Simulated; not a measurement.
**Debugging a calculation of MnPt**

The input below was meant for crystalline MnPt, with PBE, plane waves and PAW.

```yaml
crystal:
  lattice:
    - [2.83, 0.0, 0.0]
    - [0.0, 2.83, 0.0]
    - [0.0, 0.0, 3.66]
  atoms:
    - { symbol: Mn, position: [0.0, 0.0, 0.0], spin: 4.13 }
    - { symbol: Pt, position: [0.5, 0.5, 0.5], spin: 0.42 }
basis:
  ecutwfc: 420
kpoints:
  mp_grid: { grid: [1, 1, 1] }
hamiltonian:
  xc: pbe
scf:
  occupations: { method: gaussian, width: 0.1 }
output:
  forces: true
  stress: true
  eigenvalues: true
  populations: true
magnetization:
  spin_polarized: true
```

Command:

```bash
dft run input.yaml --threads 1 --pin off --max-ram 2560MiB --backend cpu --events-out ev --progress --plain --runs-dir out
```

The program printed (HF is the Harris–Foulkes energy, dr2 the density residual in eV):

```text
Symmetry: 16 space group operations
Space group: P4/mmm (ITA 123), of the structure as read, at distance tolerance 3.1e-5 Å
k-points: 1
Initial density: superposition of atomic densities
Starting moments: Σ|m| = 4.55 μB on 2 of 2 sites
SCF iter   1: HF=-16424.268403 eV  Δρ=7.73e-2 (↑7.73e-2 ↓4.06e-2) dr2=1.17e0  dr2_m=4.80e-1  M=4.995 μB ∫|m|=5.004 μB
SCF iter   2: HF=-16425.299803 eV  Δρ=3.93e-2 (↑3.93e-2 ↓3.11e-2) dr2=2.44e-1  dr2_m=1.82e-1  M=4.996 μB ∫|m|=5.011 μB
SCF iter   3: HF=-16426.156380 eV  Δρ=1.74e-2 (↑1.74e-2 ↓1.60e-2) dr2=2.03e-1  dr2_m=2.39e-2  M=4.939 μB ∫|m|=4.971 μB
SCF iter   4: HF=-16426.366131 eV  Δρ=5.91e-3 (↑5.77e-3 ↓5.91e-3) dr2=5.34e-3  dr2_m=6.31e-3  M=4.979 μB ∫|m|=5.017 μB
   ...
SCF iter  17: HF=-16426.458728 eV  Δρ=7.20e-5 (↑7.20e-5 ↓2.42e-5) dr2=6.12e-7  dr2_m=4.20e-7  M=3.000 μB ∫|m|=3.293 μB
SCF iter  18: HF=-16426.458729 eV  Δρ=1.71e-5 (↑1.71e-5 ↓2.70e-6) dr2=4.73e-8  dr2_m=2.11e-8  M=3.000 μB ∫|m|=3.292 μB
SCF iter  19: F=-16426.458729 eV  HF=-16426.458729 eV  Δρ=7.62e-6 (↑7.62e-6 ↓4.89e-7) dr2=3.92e-9  dr2_m=3.95e-9  M=3.000 μB ∫|m|=3.293 μB
SCF 1 converged in 19 iterations: F = -16426.458729 eV  dr2 = 3.92e-9
SCF converged after 19 iterations
Magnetization: 3.0000 μB (18.0000 up, 15.0000 down)
Absolute magnetization: 3.2840 μB (∫|ρ↑−ρ↓|, with the PAW one-centre terms)
Per-site moments (μB) at R_I (Å): [(2.8379, 1.1185), (0.1388, 1.1185)]
Free energy (F): -16426.458729 eV
E sigma→0 (E₀):  -16426.427230 eV
Entropy (-TS):   -0.062998 eV (-31.499 meV/atom)
Fermi energy:    20.493962 eV
--- Forces (eV/Å), atoms counted from 1 ---
  atom   1  Mn     0.00000000     0.00000000     0.00000000
  atom   2  Pt    -0.00000000     0.00000000     0.00000000
--- Stress (GPa, compression-positive) ---
       11.107357       0.000000       0.000000
        0.000000      11.107357       0.000000
        0.000000       0.000000     -24.319046
  P = ⅓ Tr σ = -0.7014 GPa (-7.014 kbar)
```

**Question.** Which fault does the input hold?
A. A charge on a gapped cell under fixed occupations
B. A relaxation cut at too few steps
C. Lattice vectors converted from bohr twice
D. A Hubbard U on a shell that the atom lacks
E. One k-point for a metal

**Answer.** E. One point can't sample a Fermi surface. The cure is a converged mesh.

Fix (which also takes the starting moments of the reference run):

```diff
 crystal:
   atoms:
-    - { symbol: Mn, position: [0.0, 0.0, 0.0], spin: 4.13 }
+    - { symbol: Mn, position: [0.0, 0.0, 0.0], spin: 4.05 }
 kpoints:
-  mp_grid: { grid: [1, 1, 1] }
+  mp_grid: { grid: [14, 14, 12] }
```

With the mended input the run converges and gives a pressure of 4.70 GPa, no gap, site moments (μB) Mn +3.75, Pt +0.39. The faulty run's energy lay 1.98 eV per atom lower. The faulty run also carried warnings: stability check not made.

The mended run took 31 s on 1 thread of Arm Neoverse V1 (shared host), peak memory 0.52 GiB.